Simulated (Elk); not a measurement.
**NbC (Niobocarbide): equation of state with PBE**

The system is NbC (Niobocarbide).

```
Nb C
1.0
     0.00000    2.23455    2.23455
     2.23455    0.00000    2.23455
     2.23455    2.23455    0.00000
Nb C
1 1
Direct
  0.00000 0.00000 0.00000
  0.50000 0.50000 0.50000
```

| Property | Result |
| --- | --- |
| Program | Elk 11.2.3 (patched build) |
| Task | equation of state |
| Functional | PBE |
| Potentials or basis | APW+lo converged |
| rgkmax | 10 |
| k mesh | 10 × 10 × 10 |
| Occupations | fermi-dirac, width 0.05 eV |
| Spin | no spin polarisation |
| Muffin-tin radii | Nb 2.33, C 1.61 bohr |
| gmaxvr | 20 |
| lmaxapw | 10 |
| lmaxo | 8 |
| nrmtscf | 1.5 |
| nxlo | 2 |
| lorbcnd | yes |
| nempty | 8 |
| epspot | 1e-06 |
| epsengy | 1e-05 |
| maxscl | 120 |
| tforce | yes |

| Item | Value |
| --- | --- |
| Equilibrium volume | 11.27 Å³/atom |
| Bulk modulus | 301 GPa |
| Pressure derivative of the bulk modulus | 4.2 |

Energy against volume, from the lowest point:
```csv
volume (Å³/atom),energy (meV/atom)
10.488,57.46
10.711,27.95
10.934,9.23
11.158,0.23
11.381,0.00
11.604,7.67
11.827,22.46
```

All runs of the series together: 3.7 min on 4 threads of Arm Neoverse V1 (shared host).

PBE usually gives volumes a little too large and moduli too small. Zero-point motion and thermal expansion aren't in these numbers.
